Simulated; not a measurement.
Crystal: Fe2Ge.

```xyz
3
Lattice="4.1636 0.0000 0.0000 -2.0818 3.6058 0.0000 0.0000 0.0000 2.6265" Properties=species:S:1:pos:R:3 pbc="T T T"
Ge    0.0000    0.0000    0.0000
Fe    0.0000    2.4039    1.3132
Fe    2.0818    1.2019    1.3132
```

The cell comes from a database or a generator and needn't be the stable form of this composition.

| Item | Value |
| --- | --- |
| Program | unnamed code |
| Task | single point |
| Functional | PBEsol |
| Potentials or basis | built-in PAW |
| Cutoff | 420 eV (not typed: the program's choice for these potentials) |
| k mesh | 7 × 7 × 10 |
| Occupations | fermi-dirac, width 0.05 eV |
| Spin | collinear spin, ferromagnetic start |
| Starting moments | [0.0, 3.0, 3.0] μB |

On this cell: pressure -7.1 GPa; largest force under 0.003 eV/Å; net moment 5.04 μB per cell; site moments Ge +0.01; Fe +2.45 μB; band gap on the k mesh none (metal or under the smearing width).

The same run follows on a disturbed copy (atoms moved at random, drawn with an rms of 0.05 Å):

```
Ge Fe
1.0
     4.16363    0.00000    0.00000
    -2.08182    3.60581    0.00000
     0.00000    0.00000    2.62647
Ge Fe
1 2
Cartesian
  0.0223 -0.0081 -0.0185
  0.0301 2.4086 1.2896
  2.0845 1.2492 1.3334
```

What changes?

The energy (extrapolated to zero smearing) moves by +2.3 meV/atom; pressure -7.0 GPa; largest force 0.490 eV/Å; net moment 5.03 μB per cell; site moments Ge +0.01; Fe +2.43 μB; band gap on the k mesh none (metal or under the smearing width).

Forces in eV/Å, atoms in the order of the input:
```
Ge  -0.014  0.140  0.016
Fe  -0.200  0.239 -0.241
Fe   0.213 -0.379  0.225
```

Stress tensor (GPa, compression positive):
```
-6.59 -0.56  0.02
-0.56 -8.15  0.00
 0.02  0.00 -6.28
```

Caveats: the PAW data sets come from PBE, with cores solved anew for the run's functional, which leaves a small shift of forces and pressure.

Of two timed runs behind this (PBEsol single point; inputs of 3 atoms), the shorter took 7.3 s of wall time and the longer 76 s, on one thread of Intel Xeon at 2.3 GHz. Launch command: `dft run input.yaml --threads 1 --pin off --max-ram 3584MiB --backend cpu --events-out ev --progress --plain --runs-dir out`. The hosts were shared, and the program was a development build.
